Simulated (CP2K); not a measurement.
Here is a CP2K 2026.2 calculation.

Contents of cupd_bands.inp:

```
&GLOBAL
  PROJECT cupd_bands
  RUN_TYPE ENERGY_FORCE
  PRINT_LEVEL LOW
&END GLOBAL
&FORCE_EVAL
  METHOD QS
  STRESS_TENSOR ANALYTICAL
  &DFT
    BASIS_SET_FILE_NAME BASIS_MOLOPT_UZH
    POTENTIAL_FILE_NAME POTENTIAL_UZH
    &MGRID
      CUTOFF 500
      REL_CUTOFF 60
      NGRIDS 5
    &END MGRID
    &QS
      METHOD GPW
      EPS_DEFAULT 1.0E-10
    &END QS
    &KPOINTS
      SCHEME MONKHORST-PACK 11 11 7
      GAMMA_CENTERED T
      SYMMETRY T
      SYMMETRY_BACKEND SPGLIB
    &END KPOINTS
    &SCF
      SCF_GUESS ATOMIC
      EPS_SCF 1.0E-6
      MAX_SCF 100
      ADDED_MOS 16
      CHOLESKY OFF
      EPS_EIGVAL 1.0E-7
      &DIAGONALIZATION ON
        ALGORITHM STANDARD
      &END DIAGONALIZATION
      &MIXING ON
        METHOD BROYDEN_MIXING
        ALPHA 0.4
        BETA 1.5
        NBUFFER 8
      &END MIXING
      &SMEAR ON
        METHOD FERMI_DIRAC
        ELECTRONIC_TEMPERATURE [K] 300.557
      &END SMEAR
    &END SCF
    &XC
      &XC_FUNCTIONAL
        &GGA_X_PBE_SOL
        &END GGA_X_PBE_SOL
        &GGA_C_PBE_SOL
        &END GGA_C_PBE_SOL
      &END XC_FUNCTIONAL
    &END XC
    &PRINT
      &KPOINTS ON
      &END KPOINTS
      &MULLIKEN ON
      &END MULLIKEN
      &MO ON
        ENERGIES T
        OCCUPATION_NUMBERS T
        &EACH
          QS_SCF 0
        &END EACH
        ADD_LAST NUMERIC
      &END MO
      &BAND_STRUCTURE
        FILE_NAME bands.bs
        ADDED_MOS 4
        &KPOINT_SET
          UNITS B_VECTOR
          NPOINTS 10
          SPECIAL_POINT GAMMA 0.00000000 0.00000000 0.00000000
          SPECIAL_POINT X 0.36924773 0.36924773 0.00000000
          SPECIAL_POINT S 0.00000000 0.50000000 0.00000000
          SPECIAL_POINT R 0.00000000 0.50000000 0.50000000
          SPECIAL_POINT A 0.36924773 0.36924773 0.50000000
          SPECIAL_POINT Z 0.00000000 0.00000000 0.50000000
          SPECIAL_POINT GAMMA 0.00000000 0.00000000 0.00000000
          SPECIAL_POINT Y -0.50000000 0.50000000 0.00000000
          SPECIAL_POINT X1 -0.36924773 0.63075227 0.00000000
          SPECIAL_POINT A1 -0.36924773 0.63075227 0.50000000
          SPECIAL_POINT T -0.50000000 0.50000000 0.50000000
          SPECIAL_POINT Y -0.50000000 0.50000000 0.00000000
        &END KPOINT_SET
        &KPOINT_SET
          UNITS B_VECTOR
          NPOINTS 10
          SPECIAL_POINT Z 0.00000000 0.00000000 0.50000000
          SPECIAL_POINT T -0.50000000 0.50000000 0.50000000
        &END KPOINT_SET
      &END BAND_STRUCTURE
    &END PRINT
  &END DFT
  &SUBSYS
    &CELL
      ABC 2.6700109374 2.6700109374 4.1879990000
      ALPHA_BETA_GAMMA 90.0000000000 90.0000000000 110.7385686979
      PERIODIC XYZ
    &END CELL
    &COORD
      SCALED
      Pd  0.5000000000 0.5000000000 0.5000000000
      Cu  0.0000000000 0.0000000000 0.0000000000
    &END COORD
    &KIND Pd
      BASIS_SET TZVP-MOLOPT-PBE-GTH-q18
      POTENTIAL GTH-PBE-q18
    &END KIND
    &KIND Cu
      BASIS_SET TZVP-MOLOPT-PBE-GTH-q11
      POTENTIAL GTH-PBE-q11
    &END KIND
    &PRINT
      &ATOMIC_COORDINATES ON
      &END ATOMIC_COORDINATES
      &CELL ON
      &END CELL
    &END PRINT
  &END SUBSYS
  &PRINT
    &FORCES ON
    &END FORCES
    &STRESS_TENSOR ON
    &END STRESS_TENSOR
  &END PRINT
&END FORCE_EVAL
```

Potentials or basis: POTENTIAL_UZH Pd GTH-PBE-q18, Cu GTH-PBE-q11; TZVP-MOLOPT-PBE-GTH basis.

Command:

```sh
$ OMP_NUM_THREADS=1 cp2k.psmp -i cupd_bands.inp -o cupd_bands.out
```

Q: What does it give for the pressure?

A: -7.1 GPa.

Q: Estimate the Mulliken charges.

A: Pd +0.25; Cu -0.25 e.

Q: What does it give for the band gap on the k mesh?

A: None (metal or under the smearing width).

Stress tensor (GPa, compression positive):
```
-7.38  0.25  0.00
 0.25 -7.19  0.00
 0.00  0.00 -6.75
```

Caveat: the potentials were made for another functional, which shifts forces and pressure; the basis of atomic orbitals isn't converged, which shifts pressures, moduli and gaps.

Run time: the PBEsol band structure behind this (2 atoms in its input) took 3.6 min of wall time on one thread of Arm Neoverse V2. The host was shared with other jobs.
